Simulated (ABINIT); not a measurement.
Crystal: HgTe.

```xyz
6
Lattice="4.6554 0.0000 0.0000 -2.3277 4.0317 0.0000 0.0000 0.0000 10.4232" Properties=species:S:1:pos:R:3 pbc="T T T"
Hg    3.1837    0.0000    3.4744
Hg   -1.5918    2.7571    6.9488
Hg    0.7359    1.2746    0.0000
Te    2.3949    0.0000    8.6860
Te   -1.1974    2.0740    1.7372
Te    1.1303    1.9577    5.2116
```

Measurements of this composition are mostly on another form, of space group No. 216.

* Program: ABINIT 10.8.3 (patched build)
* Task: relaxation of cell and atoms
* Functional: LDA
* Potentials or basis: JTH PAW PBE v2.0
* Cutoff: 626 eV
* k mesh: 5 × 5 × 2
* Occupations: fermi-dirac, width 0.05 eV
* Spin: no spin polarisation

At the start: pressure -2.9 GPa; volume 32.61 Å³/atom.

Task: How do energy, volume and symmetry change on relaxing?

Result: Over 22 steps the energy falls by 44.7 meV/atom and the volume is 28.67 Å³/atom (-12.1 %); space group P3_121 (No. 152, to 0.05 Å).

Step by step:
```csv
step,energy change (eV),largest force (eV/Å),pressure (GPa),volume (Å³)
1,0.0000,0.0328,-2.86,195.64
2,-0.0288,0.0378,-2.52,193.93
3,-0.1173,0.4884,0.36,182.18
4,-0.1241,0.4244,0.02,183.03
5,-0.1476,0.2673,-0.61,183.59
6,-0.1875,0.1079,-1.10,181.61
7,-0.2281,0.1346,-0.88,176.20
8,-0.2402,0.1377,-0.21,171.74
9,-0.2414,0.1358,-0.05,171.34
10,-0.2435,0.1291,0.24,170.93
11,-0.2453,0.1220,0.37,170.80
12,-0.2512,0.0971,0.59,170.52
13,-0.2583,0.0924,0.64,170.44
14,-0.2630,0.0594,0.34,171.10
15,-0.2645,0.0185,0.08,171.56
16,-0.2648,0.0183,-0.01,171.70
17,-0.2650,0.0190,-0.07,171.76
18,-0.2656,0.0258,-0.13,171.84
19,-0.2665,0.0355,-0.17,171.93
20,-0.2674,0.0308,-0.14,172.04
21,-0.2678,0.0123,-0.06,172.08
22,-0.2679,0.0015,-0.01,172.04
```

Final structure:
```
Hg Te
1.0
     4.44078    0.00000    0.00000
    -2.22039    3.84583    0.00000
     0.00000    0.00000   10.07365
Hg Te
3 3
Cartesian
  2.8604 0.0000 3.3579
  -1.4302 2.4772 6.7158
  0.7902 1.3687 0.0000
  2.4592 0.0000 8.3947
  -1.2296 2.1297 1.6789
  0.9908 1.7161 5.0368
```

Caveat: the PAW data sets were made with another functional, which shifts forces and pressure a little.

Time and hardware: the LDA cell relaxation behind this (6 atoms in its input) took 17 min on 4 MPI ranks of Arm Neoverse V2. The command was `mpirun --bind-to none -np 4 abinit run.abi > log 2>&1`. The host was shared with other jobs.
